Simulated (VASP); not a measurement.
# GaS in VASP: notebook, part 2 of 2

VASP 6.6.1. The steps go on from the part before.

### 4 Relaxation of cell and atoms, PBE+D3(BJ)

Input file INCAR:

```
PREC = Accurate
ENCUT = 600
EDIFF = 1E-6
ISMEAR = 0
SIGMA = 0.03
LREAL = False
LASPH = True
NELM = 80
ALGO = Normal
ISIF = 3
LWAVE = False
LCHARG = False
GGA = PE
IVDW = 12
IBRION = 2
NSW = 90
EDIFFG = -0.01
LATTICE_CONSTRAINTS = .TRUE. .TRUE. .FALSE.
KPAR = 4
```

Input file KPOINTS:

```
Automatic mesh
0
Gamma
  12 12 1
```

Input file POSCAR:

```
GaS
1.0
    3.5850000000      0.0000000000      0.0000000000
   -1.7925000000      3.1047010700      0.0000000000
    0.0000000000      0.0000000000     22.6500000000
S Ga
2 2
Direct
    0.3333333300      0.6666666700      0.3973509900
    0.3333333300      0.6666666700      0.6026490100
    0.6666666700      0.3333333300      0.4452538600
    0.6666666700      0.3333333300      0.5547461400
```

Potentials or basis: VASP PAW PBE potentials, release 64 (S, Ga_d).

On the command line:

```console
cat potpaw_PBE.64/S/POTCAR potpaw_PBE.64/Ga_d/POTCAR > POTCAR
mpirun -np 4 vasp_std > vasp.out
```

OUTCAR:

```text
PREC = Accurate
   ENCUT = 600
   EDIFF = 1E-6
   ISMEAR = 0
   LREAL = False
   LASPH = True
   NELM = 80
   ISIF = 3
   GGA = PE
   IVDW = 12
   IBRION = 2
   NSW = 90
   EDIFFG = -0.01
 IVDW          = 12

 ion  position               nearest neighbor table
   1  0.333  0.667  0.397-   3 2.34   3 2.34   3 2.34
   2  0.333  0.667  0.603-   4 2.34   4 2.34   4 2.34
   3  0.667  0.333  0.445-   1 2.34   1 2.34   1 2.34   4 2.48
   4  0.667  0.333  0.555-   2 2.34   2 2.34   2 2.34   3 2.48

  LATTYP: Found a hexagonal cell.
 ALAT       =     3.5850000000
 C/A-ratio  =     6.3179916318

  Lattice vectors:

 A1 = (   3.5850000000,   0.0000000000,   0.0000000000)
 A2 = (  -1.7925000000,   3.1047010700,   0.0000000000)
 A3 = (   0.0000000000,   0.0000000000,  22.6500000000)

Analysis of symmetry for initial positions (statically):
=====================================================================
 Subroutine PRICEL returns:
 Original cell was already a primitive cell.

 Routine SETGRP: Setting up the symmetry group for a
 hexagonal supercell.

 Subroutine GETGRP returns: Found 12 space group operations
 (whereof 12 operations were pure point group operations)
 out of a pool of 24 trial point group operations.

The static configuration has the point symmetry D_3h.

Analysis of symmetry for dynamics (positions and initial velocities):
=====================================================================
 Subroutine PRICEL returns:
 Original cell was already a primitive cell.

 Routine SETGRP: Setting up the symmetry group for a
 hexagonal supercell.

 Subroutine GETGRP returns: Found 12 space group operations
 (whereof 12 operations were pure point group operations)
 out of a pool of 24 trial point group operations.

The dynamic configuration has the point symmetry D_3h.

 Subroutine INISYM returns: Found 12 space group operations
 (whereof 12 operations are pure point group operations),
 and found     1 'primitive' translations

----------------------------------------------------------------------------------------

                                     Primitive cell

  volume of cell :     252.1025

  direct lattice vectors                    reciprocal lattice vectors
     3.585000000  0.000000000  0.000000000     0.278940028  0.161046100  0.000000000
    -1.792500000  3.104701070  0.000000000     0.000000000  0.322092201  0.000000000
     0.000000000  0.000000000 22.650000000     0.000000000  0.000000000  0.044150110

  length of vectors
     3.585000000  3.584999998 22.650000000     0.322092200  0.322092201  0.044150110

  position of ions in fractional coordinates (direct lattice)
     0.333333330  0.666666670  0.397350990
     0.333333330  0.666666670  0.602649010
     0.666666670  0.333333330  0.445253860
     0.666666670  0.333333330  0.554746140

  ion indices of the primitive-cell ions
   primitive index   ion index
                 1           1
                 2           2
                 3           3
                 4           4

----------------------------------------------------------------------------------------

 KPOINTS: Automatic mesh

Automatic generation of k-mesh.
 Grid dimensions read from file:
 generate k-points for:   12   12    1

 Generating k-lattice:

  Cartesian coordinates                     Fractional coordinates (reciprocal lattice)
     0.023245002  0.013420508  0.000000000     0.083333333  0.000000000  0.000000000
     0.000000000  0.026841017  0.000000000     0.000000000  0.083333333  0.000000000
     0.000000000  0.000000000  0.044150110     0.000000000  0.000000000  1.000000000

  Length of vectors
     0.026841017  0.026841017  0.044150110

  Shift w.r.t. Gamma in fractional coordinates (k-lattice)
     0.000000000  0.000000000  0.000000000

 Subroutine IBZKPT returns following result:
 ===========================================

 Found     19 irreducible k-points:

 Following reciprocal coordinates:
            Coordinates               Weight
  0.000000  0.000000  0.000000      1.000000
  0.083333  0.000000  0.000000      6.000000
  0.166667  0.000000  0.000000      6.000000
  0.250000  0.000000  0.000000      6.000000
  0.333333  0.000000  0.000000      6.000000
  0.416667  0.000000  0.000000      6.000000
[... 11 lines left out ...]
  0.333333  0.250000  0.000000     12.000000
  0.333333  0.333333  0.000000      2.000000
   k-points           NKPTS =     19   k-points in BZ     NKDIM =     19   number of bands    NBANDS=     23
   number of dos      NEDOS =    301   number of ions     NIONS =      4
   total plane-waves  NPLWV = 172800
   dimension x,y,z NGX =    30 NGY =   30 NGZ =  192
   dimension x,y,z NGXF=    60 NGYF=   60 NGZF=  384
   ions per type =               2   2
   NGX,Y,Z   is equivalent  to a cutoff of  13.91, 13.91, 14.09 a.u.
   NGXF,Y,Z  is equivalent  to a cutoff of  27.82, 27.82, 28.18 a.u.
 SYSTEM =  unknown system
   PREC   = accura    normal or accurate (medium, high low for compatibility)
   ISTART =      0    job   : 0-new  1-cont  2-samecut
   ICHARG =      2    charge: 1-file 2-atom 10-const
   ISPIN  =      1    spin polarized calculation?
   LNONCOLLINEAR =      F non collinear calculations
   LSORBIT =      F    spin-orbit coupling
   LASPH  =      T    aspherical Exc in radial PAW
   ENCUT  =  600.0 eV  44.10 Ry    6.64 a.u.   7.16  7.16 45.24*2*pi/ulx,y,z
   NELM   =     80;   NELMIN=  2; NELMDL= -5     # of ELM steps
   EDIFF  = 0.1E-05   stopping-criterion for ELM
   LREAL  =      F    real-space projection
   EDIFFG = -.1E-01   stopping-criterion for IOM
   NSW    =     90    number of steps for IOM
   IBRION =      2    ionic relax: 0-MD 1-quasi-New 2-CG
   NFREE  =      1    steps in history (QN), initial steepest desc. (CG)
   ISIF   =      3    stress and relaxation
   ISYM   =      2    0-nonsym 1-usesym 2-fastsym
   POTIM  = 0.5000    time-step for ionic-motion
   TEBEG  =    0.0;   TEEND  =   0.0 temperature during run
   PSTRESS=    0.0 pullay stress
   NELECT =      38.0000    total number of electrons
   NUPDOWN=      -1.0000    fix difference up-down
   EMIN   =  10.00;   EMAX   =-10.00  energy-range for DOS
   EFERMI =   0.00;   METHOD = LEGACY
   ISMEAR =     0;   SIGMA  =   0.03  broadening in eV -4-tet -1-fermi 0-gaus
   EFERMI_NEDOS =   21; number of points for ismear=-14 and -15
   IALGO  =     38    algorithm
   IMIX   =      4    mixing-type and parameters
     AMIX     =   0.40;   BMIX     =  1.00
     AMIX_MAG =   1.60;   BMIX_MAG =  1.00
  volume/ion in A,a.u.               =      63.03       425.32
  Fermi-wavevector in a.u.,A,eV,Ry     =   0.871252  1.646427 10.327904  0.759080
  Thomas-Fermi vector in A             =   1.990333
   LORBIT       =      0    0 simple, 1 ext, 2 COOP (PROOUT), +10 PAW based schemes
   GGA     = PE    functional components
   LHFCALC =     F    Hartree Fock is set to
   AEXX    =    0.0000 exact exchange contribution
   IVDW    =    12    specifies the selected vdW correction
   LEPSILON=     F    determine dielectric tensor
   LRPA    =     F    only Hartree local field effects (RPA)
 conjugate gradient relaxation of ions
 non-spin polarized calculation
 Gauss-broadening in eV      SIGMA  =   0.03
  energy-cutoff  :      600.00
  volume of cell :      252.10
 maximum number of plane-waves:      8469
 NGX is ok and might be reduce to    30
   NGX = 15   NGY = 15   NGZ = 91

--------------------------------------- Ionic step        1  -------------------------------------------

 number of electron      37.9999997 magnetization

 Free energy of the ion-electron system (eV)
  ---------------------------------------------------
  ext. energy  EPLUGINS =         0.00000000
  ---------------------------------------------------
  free energy    TOTEN  =       -16.64844343 eV

  energy without entropy =      -16.64844343  energy(sigma->0) =      -16.64844343

------------------------ aborting loop because EDIFF is reached ----------------------------------------

 Edisp (eV)   -0.84082

 E8    (eV) :    -0.3702
[... 111 lines left out ...]
  FREE ENERGIE OF THE ION-ELECTRON SYSTEM (eV)
  ---------------------------------------------------
  free  energy   TOTEN  =       -17.4925973098 eV

  energy  without entropy=      -17.4925973098  energy(sigma->0) =      -17.49259731

[... ionic steps 4 to 10 ...]

--------------------------------------- Ionic step       11  -------------------------------------------

 number of electron      37.9999995 magnetization

------------------------ aborting loop because EDIFF is reached ----------------------------------------
[... 79 lines left out ...]
--------------------------------------- Ionic step       13  -------------------------------------------

 number of electron      37.9999994 magnetization

 Free energy of the ion-electron system (eV)
  ---------------------------------------------------
  ext. energy  EPLUGINS =         0.00000000
  ---------------------------------------------------
  free energy    TOTEN  =       -16.65223812 eV

  energy without entropy =      -16.65223812  energy(sigma->0) =      -16.65223812

 E-fermi :  -2.8766     XC(G=0):  -3.6516

 val. band max:       -3.0248597827   @ k =   0.0833   0.0833   0.0000
 cond. band min:      -0.4626435960   @ k =   0.5000   0.0000   0.0000
 fundamental gap:      2.5622161867
 Fermi energy:        -2.8765957406

 k-point     1 :       0.0000    0.0000    0.0000
  band No.  band energies     occupation
      1     -17.2532      2.00000
      2     -17.1279      2.00000
      3     -17.1279      2.00000
      4     -17.0734      2.00000
      5     -17.0734      2.00000
      6     -17.0448      2.00000
[... 518 lines left out ...]
  FREE ENERGIE OF THE ION-ELECTRON SYSTEM (eV)
  ---------------------------------------------------
  free  energy   TOTEN  =       -17.4932587135 eV

  energy  without entropy=      -17.4932587135  energy(sigma->0) =      -17.49325871

 reached required accuracy - stopping structural energy minimisation
```

It took 4.7 min on 4 MPI ranks of Intel Xeon 6975P-C (Granite Rapids), shared host; peak memory 0.54 GiB.

Results:

```
Free energy                            : -17.4933 eV
Relaxed volume                         : 63.17 Å³/atom
Relaxed cell                           : a = 3.589 Å, b = 3.589 Å, c = 22.650 Å, α = 90.00°, β = 90.00°, γ = 120.00°
Space group after relaxing (to 0.05 Å) : P-6m2 (No. 187)
Energy gained by relaxing              : 1.0 meV/atom
Ionic steps                            : 13
Largest force after relaxing           : 0.003 eV/Å
Band gap on the k mesh                 : 2.56 eV, indirect (least direct gap 2.74 eV)
Dispersion energy per atom             : -0.210 eV
```

Forces in eV/Å, atoms in the order of the input:
```
S    0.000  0.000  0.003
S    0.000  0.000 -0.003
Ga   0.000  0.000  0.002
Ga   0.000  0.000 -0.002
```

Step by step:
| step | energy change (eV) | largest force (eV/Å) | pressure (GPa) | volume (Å³) |
| --- | --- | --- | --- | --- |
| 1 | 0.0000 | 0.2813 | 0.05 | 252.10 |
| 2 | -0.0024 | 0.1057 | -0.23 | 253.71 |
| 3 | -0.0033 | 0.0421 | -0.10 | 253.15 |
| 4 | -0.0033 | 0.0395 | -0.11 | 253.17 |
| 5 | -0.0037 | 0.0316 | -0.02 | 252.61 |
| 6 | -0.0038 | 0.0311 | -0.05 | 252.54 |
| 7 | -0.0038 | 0.0292 | -0.04 | 252.41 |
| 8 | -0.0038 | 0.0256 | 0.01 | 252.15 |
| 9 | -0.0038 | 0.0273 | -0.02 | 252.28 |
| 10 | -0.0038 | 0.0271 | -0.02 | 252.26 |
| 11 | -0.0039 | 0.0159 | -0.02 | 252.34 |
| 12 | -0.0039 | 0.0222 | 0.00 | 252.46 |
| 13 | -0.0040 | 0.0034 | 0.00 | 252.69 |

Final structure:
```
S Ga
1.0
     3.58917    0.00000    0.00000
    -1.79459    3.10831    0.00000
     0.00000    0.00000   22.65000
S Ga
2 2
Direct
  0.33333 0.66667 0.39754
  0.33333 0.66667 0.60246
  0.66667 0.33333 0.44588
  0.66667 0.33333 0.55412
```

Levels at points of the mesh, in eV from the valence-band top:
| k point | band 15 | band 16 | band 17 | band 18 | band 19 | band 20 | band 21 | band 22 | band 23 |
| --- | --- | --- | --- | --- | --- | --- | --- | --- | --- |
| (0.00, 0.00, 0.00) | -0.79 | -0.79 | -0.70 | -0.70 | -0.10 | 2.64 | 3.70 | 5.43 | 5.43 |
| (0.50, 0.00, 0.00) | -3.03 | -2.09 | -1.88 | -1.83 | -1.19 | 2.56 | 2.80 | 4.65 | 4.88 |
